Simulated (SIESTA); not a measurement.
NbC (Niobocarbide): equation of state with PBEsol

The system is NbC (Niobocarbide).

```xyz
2
Lattice="0.0000 2.2346 2.2346 2.2346 0.0000 2.2346 2.2346 2.2346 0.0000" Properties=species:S:1:pos:R:3 pbc="T T T"
Nb    0.0000    0.0000    0.0000
C     2.2346    2.2346    2.2346
```

```
Program             : SIESTA 5.4.2
Task                : equation of state
Functional          : PBEsol
Potentials or basis : PseudoDojo 0.4 standard (PBEsol files)
Basis               : DZP (energy shift 0.003 Ry; two zetas on semicore shells)
Grid cutoff         : 800 Ry
Energy shift        : 0.003 Ry
k mesh              : 10 × 10 × 10
Occupations         : fermi-dirac, width 0.05 eV
Spin                : no spin polarisation
```

```
Equilibrium volume                      : 11.18 Å³/atom
Bulk modulus                            : 312 GPa
Pressure derivative of the bulk modulus : 3.8
```

Energy against volume, from the lowest point:
| volume (Å³/atom) | energy (meV/atom) |
| --- | --- |
| 10.488 | 46.00 |
| 10.711 | 20.35 |
| 10.934 | 5.37 |
| 11.158 | 0.00 |
| 11.381 | 3.36 |
| 11.604 | 14.74 |
| 11.827 | 33.28 |

All runs of the series together: 17 min on 1 thread of Intel(R) Xeon(R) Platinum 8259CL CPU @ 2.50GHz (Skylake/Cascade Lake) (shared host).

Caveat: the basis of atomic orbitals isn't converged, which shifts pressures, moduli and gaps.
